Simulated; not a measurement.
Runs of the program on NbRu. Symmetry: P4/mmm, No. 123, tetragonal system. Conventional cell: a = 3.000 Å, b = 3.000 Å, c = 3.380 Å, α = 90.00°, β = 90.00°, γ = 90.00°. Ru (site symmetry 4/mmm) is surrounded by 8 Nb at 2.71 Å and 4 Ru at 3.00 Å. Nb (site symmetry 4/mmm) is surrounded by 8 Ru at 2.71 Å and 4 Nb at 3.00 Å.

| task | level | spin | k mesh | cutoff (eV) | atoms under strain | points for each segment of the path | q mesh | gap on the mesh (eV) | pressure (GPa) | V0 of scaled cells (Å³/atom) | B0 (GPa) |
| --- | --- | --- | --- | --- | --- | --- | --- | --- | --- | --- | --- |
| elastic constants | PBEsol | off | 8 × 8 × 8 | 420 | clamped | - | - | none | 4.3 | - | - |
| equation of state | r2SCAN | off | 9 × 9 × 8 | 500 | - | - | - | - | - | 15.78 | (a) |
| band structure | PBEsol | SOC, no magnetisation | 9 × 9 × 8 | 420 | - | 14 | - | none | (b) | - | - |
| equation of state | LDA | off | 9 × 9 × 8 | 420 | - | - | - | - | - | 15.19 | 266 |
| phonons | PBEsol | off | 8 × 8 × 8 | 420 | - | 8 | 2 × 2 × 2 | none | - | - | - |

Alike in all rows: potentials or basis built-in PAW; cell as given; smearing fermi-dirac 0.05 eV.

Estimate the missing entries.

(a) 247; (b) 4.7.

Caveats: the PAW data sets come from PBE, with cores solved anew for the run's functional, which leaves a small shift of forces and pressure (some runs); the cell was scaled at fixed shape and fractional positions, which overstates the stiffness of a crystal with free parameters, most of all of layers and chains (some runs); the cell is more than 3 GPa from zero pressure, which shifts response properties (some runs); elastic constants of metals need much finer meshes, so these are rough (some runs); the PAW data sets were made with another functional, which shifts forces and pressure a little (some runs); some modes are imaginary (some runs).

A k mesh can miss the band edges, and rows without SOC leave out spin-orbit coupling on Nb, Ru.

A gap of «none» marks a metal or a gap under the smearing width.

Wall time of the runs: LDA equation of state (2 atoms), 11 s; PBEsol band structure with spin-orbit coupling (2 atoms), 21 s; PBEsol elastic-constant run (2 atoms), 22 s; r2SCAN equation of state (2 atoms), 32 s; PBEsol phonon run, 1.8 min. They ran on 2 threads of AMD EPYC 7R43 (Zen 3) or Intel Xeon at 2.7 GHz. Launch command of the longest: `dft run input.yaml --threads 2 --pin off --max-ram 5632MiB --backend cpu --events-out ev --progress --plain --runs-dir out`. This isn't a like-for-like benchmark. The hosts were shared with other jobs. The program was a development build.
